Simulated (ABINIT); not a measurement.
AlP:

```
P Al
1.0
     0.00000    2.72550    2.72550
     2.72550    0.00000    2.72550
     2.72550    2.72550    0.00000
P Al
1 1
Direct
  0.75000 0.75000 0.75000
  0.00000 0.00000 0.00000
```

Program: ABINIT 10.8.3 (patched build). Alike in all runs: no spin polarisation; cell as given; smearing fermi-dirac 0.05 eV.

Problem. Order these runs on this cell by their band gap on the k mesh, lowest first.
A. level HSE06; potentials or basis SPMS NC PBE v1.0; k mesh 6 × 6 × 6; cutoff (eV) 381; share of exact exchange 0.5; most SCF steps 60; thinning of the exchange mesh (fockdownsampling) 2 × 2 × 2
B. level TB-mBJ; potentials or basis JTH PAW LDA v2.0; k mesh 8 × 8 × 8; cutoff (eV) 653; fine-grid cutoff 1251.72 eV
C. level r2SCAN; potentials or basis JTH PAW PBE v2.0; k mesh 8 × 8 × 8; cutoff (eV) 653; fine-grid cutoff 1251.72 eV
D. level PBEsol; potentials or basis JTH PAW PBE v2.0; k mesh 8 × 8 × 8; cutoff (eV) 544; fine-grid cutoff 1088.46 eV

Solution. D (1.42 eV), C (1.92 eV), B (2.38 eV), A (3.23 eV).

Caveats: the constant c of TB-mBJ comes from the pseudo density here, which moves gaps by up to 0.3 eV between sets of potentials (some runs); exact exchange is summed on a coarse mesh, which widens gaps by tenths of an eV (some runs); Libxc's HSE differs a little from that of other programs (some runs).

A k mesh can miss the band edges.

Runs at the PBE level aren't shown here.

Wall time of the runs with 2 atoms in the input: PBEsol band structure, 32 s on one thread; HSE06 single point, 1.9 min on 4 MPI ranks; r2SCAN band structure, 2.8 min on one thread; TB-mBJ band structure, 4.5 min on one thread. They ran on Arm Neoverse V1 or Arm Neoverse V2. Launch command of the longest: `abinit run.abi > log 2>&1`. This isn't a like-for-like benchmark. The hosts were shared with other jobs, which can slow a run.
